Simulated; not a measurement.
Crystal: YCrO4.

```xyz
12
Lattice="-3.5560 3.5560 3.1255 3.5560 -3.5560 3.1255 3.5560 3.5560 -3.1255" Properties=species:S:1:pos:R:3 pbc="T T T"
Y     0.0000    3.5560    1.5628
Y     0.0000    0.0000    0.0000
Cr    3.5560    0.0000    1.5628
Cr    0.0000    0.0000    3.1255
O     1.2944    0.0000    4.1757
O     3.5560    1.2944    2.6129
O     2.2616    3.5560    1.0502
O     3.5560   -1.2944    2.6129
O     4.8504    0.0000    0.5126
O     3.5560    2.2616   -1.0502
O     2.2616    0.0000    0.5126
O     0.0000    1.2944    2.0753
```

| Quantity | Value |
| --- | --- |
| Program | unnamed code |
| Task | relaxation of cell and atoms |
| Functional | LDA |
| Potentials or basis | built-in PAW |
| Cutoff | 420 eV (not typed: the program's choice for these potentials) |
| k mesh | 6 × 6 × 6 |
| Occupations | fermi-dirac, width 0.05 eV |
| Spin | collinear spin, ferromagnetic start |
| Starting moments | [0.0, 0.0, 3.0, 3.0, 0.0, 0.0, 0.0, 0.0, 0.0, 0.0, 0.0, 0.0] μB |

At the start: volume 13.17 Å³/atom.

Where does the relaxation end?

It ends after 8 steps and the volume is 12.59 Å³/atom (-4.4 %); space group I4_1/amd (No. 141, to 0.05 Å); moment 1.93 μB per cell.

Step by step:
```tsv
step	energy change (eV)	largest force (eV/Å)	volume (Å³)
1	0.0000	1.0186	158.09
2	-0.1738	0.2421	145.77
3	-0.2819	0.1865	151.47
4	-0.2874	0.0183	151.58
5	-0.2889	0.0036	151.38
6	-0.2600	0.0042	151.38
7	-0.2620	0.0015	151.07
8	-0.2608	0.0014	151.07
```

Final structure:
```cif
data_structure
_symmetry_space_group_name_H-M 'P 1'
_symmetry_Int_Tables_number 1
_cell_length_a 5.8332
_cell_length_b 5.8332
_cell_length_c 5.8332
_cell_angle_alpha 106.100
_cell_angle_beta 106.100
_cell_angle_gamma 116.447
_cell_volume 151.07
loop_
_atom_site_label
_atom_site_type_symbol
_atom_site_fract_x
_atom_site_fract_y
_atom_site_fract_z
_atom_site_occupancy
Y1 Y 0.75000 0.25000 0.50000 1
Y2 Y 0.00000 0.00000 0.00000 1
Cr1 Cr 0.25000 0.75000 0.50000 1
Cr2 Cr 0.50000 0.50000 0.00000 1
O1 O 0.67500 0.85870 0.18370 1
O2 O 0.60870 0.92500 0.68370 1
O3 O 0.67500 0.49130 0.81630 1
O4 O 0.24130 0.92500 0.31630 1
O5 O 0.07500 0.75870 0.68370 1
O6 O 0.14130 0.32500 0.81630 1
O7 O 0.07500 0.39130 0.31630 1
O8 O 0.50870 0.32500 0.18370 1
```

Caveat: the plane-wave basis is chosen anew once the cell has moved, so the energies of steps on either side of that aren't comparable; the pressure holds a Pulay correction of +0.9 GPa for the finite cutoff; only a ferromagnetic start was run, and an antiferromagnetic order may lie lower in energy; the PAW data sets come from PBE, with cores solved anew for the run's functional, which leaves a small shift of forces and pressure.

Run time: the LDA cell relaxation behind this (12 atoms in its input) took 29 s of wall time on 4 threads of AMD EPYC 9R45 (Zen 5), with a peak memory of 0.93 GiB. Command: `dft run input.yaml --threads 4 --pin off --max-ram 11264MiB --backend cpu --events-out ev --progress --plain --runs-dir out`. The host was shared with other jobs. The program was a development build.
